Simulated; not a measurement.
## SnS under changes of volume

One of the cells (34.810 Å³/atom); the others are scaled copies at fixed shape and fractional positions:

```
Sn S
1.0
     0.00000    3.26514    3.26514
     3.26514    0.00000    3.26514
     3.26514    3.26514    0.00000
Sn S
1 1
Direct
  0.00000 0.00000 0.00000
  0.25000 0.25000 0.25000
```

Measurements of this composition are mostly on another form, of space group No. 62.

| Property | Result |
| --- | --- |
| Program | unnamed code |
| Functional | PBE |
| Potentials or basis | all-electron LAPW, scalar-relativistic |
| Cutoff | 207 eV (chosen from the basis error) |
| Basis error allowed | 0.0005 eV/atom |
| k mesh | 7 × 7 × 7 |
| Occupations | fermi-dirac, width 0.05 eV |
| Spin | no spin polarisation |

```csv
volume (Å³/atom),energy over the lowest point (meV/atom),pressure (GPa),gap on the mesh (eV)
32.722,14.59,2.3,0.21
33.418,6.14,1.5,0.28
34.114,1.38,0.7,0.34
34.810,0.00,-0.1,0.40
35.506,1.69,-0.7,0.46
36.203,6.16,-1.3,0.51
36.899,?,?,?
```

Task: What does the run at 36.899 Å³/atom give?

Result: Energy over the lowest point 13.16 meV/atom; pressure -1.9 GPa; gap on the mesh 0.56 eV.

Worked out: A Birch-Murnaghan fit of order 3 (a polynomial in V^(-2/3)) to the other rows has its minimum at 34.76 Å³/atom with B0 = V·E''(V) = 35 GPa and B' = 3.7. It gives 13.17 meV/atom at 36.899 Å³/atom, against the run's 13.16, and -dE/dV = -1.9 GPa, against -1.9. A straight line through the other rows of the gap, of slope 2.97 eV per unit of ln V, extrapolates to 0.57 eV, against the run's 0.56.

Energies are extrapolated to zero smearing.

Caveats: spin-orbit coupling is left out, which moves the levels of the heavy elements; an odd mesh through Γ misses points on the zone boundary, where band edges often lie.

Timing: 7 timed runs behind this (PBE single point; inputs of 2 atoms) took 9.8 to 10 s of wall time each (median 10 s), on one thread of Arm Neoverse V1. Launch command: `dft run input.yaml --threads 1 --pin off --max-ram 3072MiB --backend cpu --events-out ev --progress --plain --runs-dir out`. The hosts were shared, and the program was a development build.
